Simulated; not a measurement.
Runs of the program on MnS. Symmetry: F-43m, No. 216, cubic system. Conventional cell: a = 4.947 Å, b = 4.947 Å, c = 4.947 Å, α = 90.00°, β = 90.00°, γ = 90.00°. Around Mn (site symmetry -43m) lie 4 S at 2.14 Å. S (site symmetry -43m) is surrounded by 4 Mn at 2.14 Å. The cell is a database's computed one.

```csv
task,level,potentials or basis,spin,U,cell,k mesh,cutoff (eV),smearing,driver,hubbard projectors,points for each segment of the path,double counting,mesh quality,gap on the mesh (eV),pressure (GPa),moment (μB),relaxed volume (Å³/atom)
relaxation of cell and atoms,BLYP,built-in PAW,"collinear, ferromagnetic start",-,relaxed,9 × 9 × 9,420,fermi-dirac 0.05 eV,-,-,-,-,not flagged,-,0.0,0.16,(a)
relaxation of cell and atoms,HSE06,built-in PAW,"collinear, ferromagnetic start",-,relaxed,5 × 5 × 5,420,fermi-dirac 0.05 eV,-,-,-,-,coarse,2.07,-,(b),22.95
band structure,LDA+U,JTH PAW LDA,"collinear, ferromagnetic start",Mn d U = 4.5 eV,as given,9 × 9 × 9,1290,gaussian 0.15 eV,chain,atomic,14,fll (the default),not flagged,none,36.4,4.03,-
band structure,HSE06,built-in PAW,"collinear, ferromagnetic start",-,as given,5 × 5 × 5,420,fermi-dirac 0.05 eV,-,-,4,-,coarse,none,-,4.49,-
single point,PBEsol+D3(BJ),built-in PAW,"collinear, random start",-,as given,9 × 9 × 9,420,methfessel-paxton 0.1 eV,-,-,-,-,not flagged,none,-7.5,0.26,-
```

**Question.** Estimate the missing entries.

**Answer.** (a) 16.33; (b) 5.00.

Caveats: some runs use coarse meshes; the PAW data sets come from PBE, with cores solved anew for the run's functional, which leaves a small shift of forces and pressure (some runs); the magnetic or orbital state may not be the lowest (some runs); a cell with one magnetic atom can't hold antiferromagnetic order, which such compounds often take (some runs); the plane-wave basis is chosen anew once the cell has moved, so the energies of steps on either side of that aren't comparable (some runs); the potentials were made for another functional, which shifts forces and pressure (some runs); the moment fell far below its start of 4 μB, so a state of higher moment may lie lower in energy (some runs); the volume moved by over 15 % (some runs).

A k mesh can miss the band edges.

A gap of «none» marks a metal or a gap under the smearing width.

Not every run made on this cell is shown here.

Wall-clock times with 2 atoms in the input: PBEsol+D3(BJ) single point, 3.6 s; LDA+U band structure, 25 s; BLYP cell relaxation, 71 s; HSE06 cell relaxation, 8.2 min; HSE06 band structure, 16 min. They ran on 2 threads of Arm Neoverse V2 or Intel Xeon at 2.5 GHz (Skylake/Cascade Lake). Launch command of the longest: `dft run input.yaml --threads 2 --pin off --max-ram 5632MiB --backend cpu --events-out ev --progress --plain --runs-dir out`. This isn't a like-for-like benchmark. The hosts were shared, so the times are rough. The program was a development build.
